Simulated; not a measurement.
PbF2 (Fluorocronite): the effect of functional

The system is PbF2 (Fluorocronite).

```
Pb F
1.0
     0.00000    3.02179    3.02179
     3.02179    0.00000    3.02179
     3.02179    3.02179    0.00000
Pb F
1 2
Direct
  0.00000 0.00000 0.00000
  0.75000 0.75000 0.75000
  0.25000 0.25000 0.25000
```

The cell isn't the ideal one: volume scaled by 1.06.

Alike in all runs:

```yaml
Program: an electronic-structure code
Task: single point
Potentials_or_basis: all-electron LAPW, scalar-relativistic
Cutoff: 230 eV (chosen from the basis error)
Basis_error_allowed: 0.002 eV/atom
k_mesh: 8 × 8 × 8
Occupations: fermi-dirac, width 0.05 eV
Spin: no spin polarisation
```

Question: One run gave: gap on the mesh 4.23 eV; pressure -7.8 GPa. Which functional did it use?
A. PBEsol
B. r2SCAN
C. LDA

Answer: C.

| functional | gap on the mesh (eV) | pressure (GPa) |
| --- | --- | --- |
| LDA | 4.23 | -7.8 |
| PBEsol | 4.30 | -4.7 |
| r2SCAN | 4.94 | -4.1 |

Caveats: spin-orbit coupling is left out, which as a rule narrows the gap of such compounds by several tenths of an eV.

A k mesh can miss the band edges.

Wall-clock times with 3 atoms in the input: LDA single point, 3.5 s; PBEsol single point, 3.8 s; r2SCAN single point, 4.8 s. They ran on 2 threads of Intel Xeon Platinum 8488C (Sapphire Rapids). The times give a sense of scale, and aren't a controlled comparison. The hosts were shared with other jobs. The program was a development build.
